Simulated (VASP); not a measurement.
Al3V:

```xyz
4
Lattice="-1.8707 1.8707 4.1190 1.8707 -1.8707 4.1190 1.8707 1.8707 -4.1190" Properties=species:S:1:pos:R:3 pbc="T T T"
V     0.0000    0.0000    0.0000
Al    1.8707    0.0000    2.0595
Al    0.0000    1.8707    2.0595
Al    0.0000    0.0000    4.1190
```

The cell comes from a database or a generator and needn't be the stable form of this composition.

| Quantity | Value |
| --- | --- |
| Program | VASP 6.6.1 |
| Task | single point |
| Functional | PBE |
| Potentials or basis | VASP PAW PBE potentials, release 64 (V_sv, Al) |
| Cutoff | 520 eV |
| k mesh | 10 × 10 × 10 |
| Occupations | fermi-dirac, width 0.05 eV |
| Spin | collinear spin, ferromagnetic start |
| Starting moments | [2.0, 0.0, 0.0, 0.0] μB |

On this cell: pressure 2.9 GPa; largest force under 0.003 eV/Å; net moment 0.00 μB per cell; band gap on the k mesh none (metal or under the smearing width).

The same run follows on a disturbed copy (atoms moved at random, drawn with an rms of 0.05 Å):

```
V Al
1.0
    -1.87071    1.87071    4.11899
     1.87071   -1.87071    4.11899
     1.87071    1.87071   -4.11899
V Al
1 3
Direct
  0.98849 0.99110 0.99671
  0.23293 0.73199 0.47756
  0.74424 0.24219 0.49965
  0.50845 0.49532 0.00722
```

What does the disturbed cell give?

The energy (extrapolated to zero smearing) moves by +8.1 meV/atom; pressure 3.1 GPa; largest force 0.584 eV/Å; net moment 0.00 μB per cell; band gap on the k mesh none (metal or under the smearing width).

Forces in eV/Å, atoms in the order of the input:
```
V   -0.148  0.238  0.125
Al   0.357  0.458  0.065
Al  -0.235 -0.241  0.061
Al   0.027 -0.454 -0.250
```

Stress tensor (GPa, compression positive):
```
 3.07  0.10 -0.41
 0.10  3.00  0.52
-0.41  0.52  3.31
```

Run times: of two timed runs behind this (PBE single point; inputs of 4 atoms), the shorter took 2.7 min of wall time and the longer 15 min, on one MPI rank of Intel Xeon Platinum 8488C (Sapphire Rapids). Launch command: `mpirun -np 1 vasp_std > vasp.out`. The hosts were shared, so the times are rough.
